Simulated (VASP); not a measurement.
# Nb2N (P-3m1) in VASP: further runs

Aim: see how the results for Nb2N move with the level of theory and the settings. Levels: PBE, PBEsol. Tasks: single point, relaxation of cell and atoms.

Program: VASP 6.6.1. These are calculated values, not measurements. Logs are shortened: lines on timing, memory, paths and dates and some standing lists are left out, and cuts for length are marked.

**1. The structure**

Symmetry: P-3m1, No. 164, trigonal system. The conventional cell has a = 3.157 Å, b = 3.157 Å, c = 4.857 Å, α = 90.00°, β = 90.00°, γ = 120.00°. Nb (site symmetry 3m) is surrounded by 3 N at 2.18 Å. N (site symmetry -3m) is surrounded by 6 Nb at 2.18 Å.

The cell comes from a database or a generator and needn't be the stable form of this composition.

**2. Single point, PBE**

File INCAR:

```
ALGO = Normal
EDIFF = 1E-6
ENCUT = 500
GGA = PE
ISIF = 2
ISMEAR = 0
LASPH = T
LCHARG = F
LREAL = F
LWAVE = F
NBANDS = 22
NELM = 60
PREC = Accurate
SIGMA = 0.02
```

File KPOINTS:

```
k-points
0
Gamma
  5 5 3
```

File POSCAR:

```
Nb2N
1.0
    3.1574200603      0.0000000000      0.0000000000
   -1.5787100301      2.7344059826      0.0000000000
    0.0000000000      0.0000000000      4.8566930000
Nb N
2 1
Direct
    0.3333333333      0.6666666667      0.7475800000
    0.6666666667      0.3333333333      0.2524200000
    0.0000000000      0.0000000000      0.5000000000
```

Potentials or basis: VASP PAW PBE potentials, release 64 (Nb_sv_GW, N_GW).

On the command line:

```bash
$ cat potpaw_PBE.64/Nb_sv_GW/POTCAR potpaw_PBE.64/N_GW/POTCAR > POTCAR
$ mpirun -np 1 vasp_std > vasp.out
```

OUTCAR:

```text
EDIFF = 1E-6
   ENCUT = 500
   GGA = PE
   ISIF = 2
   ISMEAR = 0
   LASPH = T
   LREAL = F
   NELM = 60
   PREC = Accurate

 ion  position               nearest neighbor table
   1  0.333  0.667  0.748-   3 2.18   3 2.18   3 2.18
   2  0.667  0.333  0.252-   3 2.18   3 2.18   3 2.18
   3  0.000  0.000  0.500-   1 2.18   2 2.18   1 2.18   2 2.18   2 2.18   1 2.18

  LATTYP: Found a hexagonal cell.
 ALAT       =     3.1574200603
 C/A-ratio  =     1.5381839943

  Lattice vectors:

 A1 = (   3.1574200603,   0.0000000000,   0.0000000000)
 A2 = (  -1.5787100301,   2.7344059826,   0.0000000000)
 A3 = (   0.0000000000,   0.0000000000,   4.8566930000)

Analysis of symmetry for initial positions (statically):
=====================================================================
 Subroutine PRICEL returns:
 Original cell was already a primitive cell.

 Routine SETGRP: Setting up the symmetry group for a
 hexagonal supercell.

 Subroutine GETGRP returns: Found 12 space group operations
 (whereof 12 operations were pure point group operations)
 out of a pool of 24 trial point group operations.

The static configuration has the point symmetry D_3d.

Analysis of symmetry for dynamics (positions and initial velocities):
=====================================================================
 Subroutine PRICEL returns:
 Original cell was already a primitive cell.

 Routine SETGRP: Setting up the symmetry group for a
 hexagonal supercell.

 Subroutine GETGRP returns: Found 12 space group operations
 (whereof 12 operations were pure point group operations)
 out of a pool of 24 trial point group operations.

The dynamic configuration has the point symmetry D_3d.

 Subroutine INISYM returns: Found 12 space group operations
 (whereof 12 operations are pure point group operations),
 and found     1 'primitive' translations

----------------------------------------------------------------------------------------

                                     Primitive cell

  volume of cell :      41.9311

  direct lattice vectors                    reciprocal lattice vectors
     3.157420060  0.000000000  0.000000000     0.316714273  0.182855071  0.000000000
[... 70 lines left out ...]
   LNONCOLLINEAR =      F non collinear calculations
   LSORBIT =      F    spin-orbit coupling
   LASPH  =      T    aspherical Exc in radial PAW
   ENCUT  =  500.0 eV  36.75 Ry    6.06 a.u.   5.76  5.76  8.85*2*pi/ulx,y,z
   NELM   =     60;   NELMIN=  2; NELMDL= -5     # of ELM steps
   EDIFF  = 0.1E-05   stopping-criterion for ELM
   LREAL  =      F    real-space projection
   EDIFFG = 0.1E-04   stopping-criterion for IOM
   NSW    =      0    number of steps for IOM
   IBRION =     -1    ionic relax: 0-MD 1-quasi-New 2-CG
   NFREE  =      0    steps in history (QN), initial steepest desc. (CG)
   ISIF   =      2    stress and relaxation
   ISYM   =      2    0-nonsym 1-usesym 2-fastsym
   POTIM  = 0.5000    time-step for ionic-motion
   TEBEG  =    0.0;   TEEND  =   0.0 temperature during run
   PSTRESS=    0.0 pullay stress
   NELECT =      31.0000    total number of electrons
   NUPDOWN=      -1.0000    fix difference up-down
   EMIN   =  10.00;   EMAX   =-10.00  energy-range for DOS
   EFERMI =   0.00;   METHOD = LEGACY
   ISMEAR =     0;   SIGMA  =   0.02  broadening in eV -4-tet -1-fermi 0-gaus
   EFERMI_NEDOS =   21; number of points for ismear=-14 and -15
   IALGO  =     38    algorithm
   IMIX   =      4    mixing-type and parameters
     AMIX     =   0.40;   BMIX     =  1.00
     AMIX_MAG =   1.60;   BMIX_MAG =  1.00
  volume/ion in A,a.u.               =      13.98        94.32
  Fermi-wavevector in a.u.,A,eV,Ry     =   1.480301  2.797363 29.814328  2.191291
  Thomas-Fermi vector in A             =   2.594352
   LORBIT       =      0    0 simple, 1 ext, 2 COOP (PROOUT), +10 PAW based schemes
   GGA     = PE    functional components
   LHFCALC =     F    Hartree Fock is set to
   AEXX    =    0.0000 exact exchange contribution
   IVDW    =     0    specifies the selected vdW correction
   LEPSILON=     F    determine dielectric tensor
   LRPA    =     F    only Hartree local field effects (RPA)
 non-spin polarized calculation
 Gauss-broadening in eV      SIGMA  =   0.02
  energy-cutoff  :      500.00
  volume of cell :       41.93
 maximum number of plane-waves:      1085
 NGX is ok and might be reduce to    24
   NGX = 11   NGY = 11   NGZ = 17

 number of electron      30.9999998 magnetization

 Free energy of the ion-electron system (eV)
  ---------------------------------------------------
  ext. energy  EPLUGINS =         0.00000000
  ---------------------------------------------------
  free energy    TOTEN  =       -33.77173124 eV

  energy without entropy =      -33.77023857  energy(sigma->0) =      -33.77098491

 E-fermi :  11.3068     XC(G=0): -12.6108

 val. band max:       11.2931498497   @ k =   0.4000   0.2000   0.3333
 cond. band min:      11.3260500333   @ k =   0.2000   0.0000   0.3333
 fundamental gap:      0.0329001836
 Fermi energy:        11.3067508919

 k-point     1 :       0.0000    0.0000    0.0000
  band No.  band energies     occupation
      1     -44.2392      2.00000
      2     -44.0733      2.00000
      3     -20.8198      2.00000
      4     -20.0537      2.00000
      5     -20.0537      2.00000
      6     -19.9129      2.00000
[... 289 lines left out ...]
     21      15.5054      0.00000
     22      16.1331      0.00000

------------------------ aborting loop because EDIFF is reached ----------------------------------------

  FORCE on cell =-STRESS in cart. coord.  units (eV):
  Direction    XX          YY          ZZ          XY          YZ          ZX
  --------------------------------------------------------------------------------------
  -------------------------------------------------------------------------------------
  Total       -1.4384472     -1.4384472     -0.7937835     -0.0000000      0.0000000      0.0000000
  in kB      -54.9627571    -54.9627571    -30.3302948     -0.0000000      0.0000000      0.0000000
  external PRESSURE =     -46.7519364 kB  Pullay stress =       0.0000000 kB

 VOLUME and BASIS-vectors are now :
 -----------------------------------------------------------------------------
  energy-cutoff  :      500.00
  volume of cell :       41.93
      direct lattice vectors                 reciprocal lattice vectors
     3.157420060  0.000000000  0.000000000     0.316714273  0.182855071  0.000000000
    -1.578710030  2.734405983  0.000000000     0.000000000  0.365710142  0.000000000
     0.000000000  0.000000000  4.856693000     0.000000000  0.000000000  0.205901423

 POSITION                                       TOTAL-FORCE (eV/Angst)
 -----------------------------------------------------------------------------------
     -0.00000      1.82294      3.63077        -0.000000      0.000000     -0.591633
      1.57871      0.91147      1.22593         0.000000     -0.000000      0.591633
      0.00000      0.00000      2.42835        -0.000000      0.000000      0.000000
 -----------------------------------------------------------------------------------
    total drift:                                0.000000     -0.000000      0.000000

  FREE ENERGIE OF THE ION-ELECTRON SYSTEM (eV)
  ---------------------------------------------------
  free  energy   TOTEN  =       -33.7717312415 eV

  energy  without entropy=      -33.7702385712  energy(sigma->0) =      -33.77098491
```

stdout:

```text
POSCAR found type information on POSCAR NbN
 POSCAR found :  2 types and       3 ions
 scaLAPACK will be used
 LDA part: xc-table for (Slater+PW92), standard interpolation
 POSCAR, INCAR and KPOINTS ok, starting setup
 FFT: planning ... GRIDC
 FFT: planning ... GRID_SOFT
 FFT: planning ... GRID
 WAVECAR not read
 entering main loop
```

It took 19 s on 1 thread of AMD EPYC 7R13 (Zen 3), shared host; peak memory 0.13 GiB.

What came out:

| Item | Value |
| --- | --- |
| Free energy | -33.7717 eV |
| Pressure | -4.7 GPa |
| Largest force | 0.592 eV/Å |
| Band gap on the k mesh | none (metal or under the smearing width) |

Forces on the atoms (eV/Å):
```
Nb   0.000  0.000 -0.592
Nb   0.000  0.000  0.592
N    0.000  0.000  0.000
```

Caveat: the k mesh is coarse (spacing up to 0.46 Å⁻¹), so the values aren't converged; the cutoff is under 1.25 times the usual one of these potentials, so pressure, stress and relaxed cells hold a basis-set (Pulay) error.

**3. Single point, PBE**

File INCAR:

```
  PREC = Accurate
  ENCUT = 450
  EDIFF = 1E-6
  ISMEAR = 0
  SIGMA = 0.02
  LREAL = F
  LASPH = T
  NELM = 100
  ALGO = Normal
  ISIF = 2
  LWAVE = F
  LCHARG = F
  GGA = PE
```

File KPOINTS:

```
regular mesh
0
Gamma
  5 5 3
```

POSCAR is that of step 2.

Potentials or basis: VASP PAW PBE potentials, release 64 (Nb_sv_GW, N_GW).

On the command line:

```bash
$ cat potpaw_PBE.64/Nb_sv_GW/POTCAR potpaw_PBE.64/N_GW/POTCAR > POTCAR
$ mpirun -np 1 vasp_std > vasp.out
```

Run time: 19 s. Hardware: 1 thread of Intel Xeon Platinum 8259CL at 2.50GHz (Skylake/Cascade Lake), shared host; peak memory 0.16 GiB.

It converged, with:

```
Free energy            : -33.7647 eV
Largest force          : 0.585 eV/Å
Band gap on the k mesh : none (metal or under the smearing width)
```

Forces in eV/Å, atoms in the order of the input:
```
Nb   0.000  0.000 -0.585
Nb   0.000  0.000  0.585
N    0.000  0.000  0.000
```

Levels at points of the mesh, in eV from the Fermi level:
```csv
k point,band 12,band 13,band 14,band 15,band 16,band 17,band 18,band 19
"(0.00, 0.00, 0.00)",-5.73,-3.30,-0.41,-0.33,-0.33,0.07,0.07,0.65
```

Caveat: the k mesh is coarse (spacing up to 0.46 Å⁻¹), so the values aren't converged; the cutoff is under 1.25 times the usual one of these potentials, so pressure, stress and relaxed cells hold a basis-set (Pulay) error.

(Continued in part 2 of 2.)
